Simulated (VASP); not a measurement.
A run of VASP 6.6.1 is set up as follows.

File INCAR:

```
SYSTEM = TiAu
ALGO = Fast
EDIFF = 1E-6
ENCUT = 520
GGA = PE
ISIF = 2
ISMEAR = 0
LASPH = .TRUE.
LCHARG = .FALSE.
LREAL = .FALSE.
LWAVE = .FALSE.
NBANDS = 18
NELM = 100
PREC = Accurate
SIGMA = 0.15
```

The input KPOINTS:

```
k-points
0
G
  18 18 18
  0 0 0
```

File POSCAR:

```
TiAu
1.0
    3.2636254651      0.0000000000      0.0000000000
    0.0000000000      3.2636254651      0.0000000000
    0.0000000000      0.0000000000      3.2636254651
Ti Au
1 1
Direct
    0.5000000000      0.5000000000      0.5000000000
    0.0000000000      0.0000000000      0.0000000000
```

Potentials or basis: VASP PAW PBE potentials, release 64 (Ti_sv, Au).

Launch:

```bash
$ cat potpaw_PBE.64/Ti_sv/POTCAR potpaw_PBE.64/Au/POTCAR > POTCAR
$ mpirun -np 1 vasp_std > vasp.out
```

(1) Predict the band gap on the k mesh.

(2) What does it give for the pressure?

Answers

(1) none (metal or under the smearing width).

(2) -0.2 GPa.

The PBE single point behind this (2 atoms in its input) took 98 s of wall time on one MPI rank of Intel Xeon Platinum 8488C (Sapphire Rapids). The host was shared, so the time is rough.
